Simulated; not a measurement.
# What is wrong with this input? (Al3Cu2)

Someone meant to compute Al3Cu2 with PBEsol, plane waves and PAW and wrote this input.

```yaml
crystal:
  lattice:
    - [4.0919516368, 0.0, 0.0]
    - [-2.0459758184, 3.5437340685, 0.0]
    - [0.0, 0.0, 4.9927787]
  atoms:
    - { symbol: Al, position: [0.0, 0.0, 0.0] }
    - { symbol: Al, position: [0.3333333333, 0.6666666667, 0.34992535] }
    - { symbol: Al, position: [0.6666666667, 0.3333333333, 0.65007465] }
    - { symbol: Cu, position: [0.3333333333, 0.6666666667, 0.83951213] }
    - { symbol: Cu, position: [0.6666666667, 0.3333333333, 0.16048787] }
basis:
  ecutwfc: 420
kpoints:
  mp_grid: { grid: [12, 12, 8] }
hamiltonian:
  xc: pbesol
  hubbard: { sites: [{ species: Fe, l: d, u_eff: 4.0 }] }
scf:
  occupations: { method: gaussian, width: 0.1 }
output:
  forces: true
  stress: true
  eigenvalues: true
```

Command:

```bash
dft run input.yaml --threads 1 --pin off --max-ram 2560MiB --backend cpu --events-out ev --progress --plain --runs-dir out
```

Output, shortened:

```text
Error: inconsistent input (hamiltonian.hubbard.sites[].species, crystal.atoms): hamiltonian.hubbard: Fe is not a species of this cell
```

Task: Why did this happen?

Result: The fault is a Hubbard U on a species that isn't in the cell. The entry names no atom of the cell. The cure is the entry removed.

The change to the input:

```diff
 hamiltonian:
-  hubbard: { sites: [{ species: Fe, l: d, u_eff: 4.0 }] }
```

With the mended input the run converges and gives a pressure of 0.13 GPa, a largest force of 0.062 eV/Å, no gap.

The mended run took 44 s on 1 thread of AMD EPYC (Zen 3), with other jobs on the host, peak memory 0.49 GiB.